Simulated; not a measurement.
## GaCuSe2: single point with PBE

Crystal: GaCuSe2.

```
CELL_PARAMETERS angstrom
3.77442 0.00000 0.00000
0.00000 3.77442 0.00000
0.00000 0.00000 5.26589
ATOMIC_POSITIONS crystal
Se 0.50000 0.50000 0.00000
Se 0.00000 0.00000 0.50000
Ga 0.50000 0.50000 0.50000
Cu 0.00000 0.00000 0.00000
```

Measurements of this composition are mostly on another form, of space group No. 122.

```yaml
Program: an electronic-structure code
Task: single point
Functional: PBE
Potentials_or_basis: built-in PAW
Cutoff: "420 eV (not typed: the program's choice for these potentials)"
k_mesh: 7 × 7 × 5
Occupations: fermi-dirac, width 0.05 eV
Spin: no spin polarisation
```

```json
{
  "Pressure": "0.1 GPa",
  "Band gap on the k mesh": "none (metal or under the smearing width)"
}
```

Stress tensor (GPa, compression positive):
```
 0.40  0.00  0.00
 0.00  0.40  0.00
 0.00  0.00 -0.38
```

Levels at points of the mesh, in eV from the Fermi level:
| k point | band 29 | band 30 | band 31 | band 32 | band 33 | band 34 | band 35 | band 36 |
| --- | --- | --- | --- | --- | --- | --- | --- | --- |
| (0.00, 0.00, 0.00) | -2.35 | -2.21 | -1.27 | -1.04 | -1.04 | 1.19 | 4.11 | 7.85 |

Wall time 1.5 s on 2 threads of Intel(R) Xeon(R) 6975P-C (Granite Rapids) (shared host), peak memory 0.47 GiB.

Caveat: the run has no spin polarisation. With open d or f shells a metallic result of PBE can be an artefact of self-interaction; +U or a hybrid may open a gap.
